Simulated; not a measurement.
## Elastic constants of Ta2C at 10 GPa (stress–strain coefficients): input and output

Theory: DFT PBE, scalar-relativistic, plane waves, PAW.

Launched with:
```bash
dft run input.yaml --threads 1 --pin off --max-ram 3072MiB --backend cpu --events-out ev --progress --plain --runs-dir out
```

Input (bare energies are in eV):
```yaml
crystal:
  lattice:
    - [3.0848327732, 0.0, 0.0]
    - [-1.5424163866, 2.671543548, 0.0]
    - [0.0, 0.0, 4.903207481]
  atoms:
    - { symbol: Ta, position: [0.3333333333, 0.6666666667, 0.2545447688] }
    - { symbol: Ta, position: [0.6666666667, 0.3333333333, 0.7454552312] }
    - { symbol: C, position: [0.0, 0.0, 0.0] }
basis:
  ecutwfc: 420
kpoints:
  mp_grid: { grid: [18, 18, 8] }
hamiltonian:
  xc: pbe
scf:
  occupations: { method: fermi_dirac, width: 0.15 }
output:
  forces: true
  stress: true
  eigenvalues: true
elastic:
  mode: relaxed_ion
  amplitude: 0.005
  stencil: two_point
```

From the output:
```
--- Elastic constants: 3 strain directions × 2 members + reference (group order 12) ---
  dense FFT box of the reference and of every strained cell: 24×24×36
  strains applied: 11, 33, 23; error gains: componentwise 1.00 (the most a stress slope's error grows in a printed constant), spectral 1.41 (1 for all six strains in a standard setting)
  C = ∂σ_k/∂η_j (tension-positive GPa; Voigt order 11 22 33 23 13 12):
       526.312    185.608    173.409    -54.493      0.000     -0.000
       185.608    526.312    173.409     54.493      0.000     -0.000
       173.403    173.403    562.066      0.000      0.000     -0.000
       -54.505     54.505      0.000    137.126     -0.000     -0.000
         0.000     -0.000      0.000      0.000    137.126    -54.505
        -0.000      0.000     -0.000     -0.000    -54.493    170.352
  reference stress σ⁰ (GPa):    -10.000    -10.000    -10.002     -0.000     -0.000     -0.000
  C* (energy form; C + prestress term) asymmetry max|C*_kj − C*_jk| = 1.177e-2 GPa — a small one proves nothing (zero by symmetry where the batch's group is 432, −43m or m−3m); a large one is finite-difference/SCF noise where every solve ...
  moduli (Voigt/Reuss/Hill, GPa): K = 297.73/297.62/297.67   G = 161.07/141.19/151.13   E = 387.76   ν = 0.283
  mechanically stable: yes (min eigenvalue of sym C = 96.76 GPa)
  strain η (Voigt 11):  stress-route row diagonal C_11 = 526.31 GPa, energy-path curvature d²(F+E_count+ΔE)/dδ²/Ω₀ = 526.30 GPa
         δ    σ_11 (GPa) F (eV) n_scf n_hpsi n_pw
    -5.000e-3     -12.6733      -20117.2651012       4  209926    808   relax 5 steps, max|allowed force component| 1.33e-7 eV/Å
     5.000e-3      -7.4102      -20117.2903583       4  209130    810   relax 3 steps, max|allowed force component| 2.30e-6 eV/Å
  strain η (Voigt 33):  stress-route row diagonal C_33 = 562.07 GPa, energy-path curvature d²(F+E_count+ΔE)/dδ²/Ω₀ = 562.06 GPa
         δ    σ_33 (GPa) F (eV) n_scf n_hpsi n_pw
    -5.000e-3     -12.8540      -20117.2649798       4   78608    808   relax 3 steps, max|allowed force component| 4.46e-5 eV/Å
     5.000e-3      -7.2334      -20117.2902429       4   79071    808   relax 3 steps, max|allowed force component| 1.76e-6 eV/Å
  strain η (Voigt 23):  stress-route row diagonal C_44 = 137.13 GPa, energy-path curvature d²(F+E_count+ΔE)/dδ²/Ω₀ = 142.22 GPa
         δ    σ_23 (GPa) F (eV) n_scf n_hpsi n_pw
    -5.000e-3      -0.6969      -20117.2789382       4  209341    808   relax 5 steps, max|allowed force component| 2.00e-6 eV/Å
     5.000e-3       0.6744      -20117.2789486       4  206580    808   relax 3 steps, max|allowed force component| 5.31e-6 eV/Å
```

The run took 10 min on 1 thread of Intel(R) Xeon(R) Platinum 8488C (Sapphire Rapids), with other jobs on the host, peak memory 0.85 GiB.

In a metal, frequencies and elastic constants depend on the k mesh and the smearing, soft modes and shear constants most. Spin–orbit coupling is left out, which can shift energies with elements as heavy as these. Other phases may be more stable at this pressure.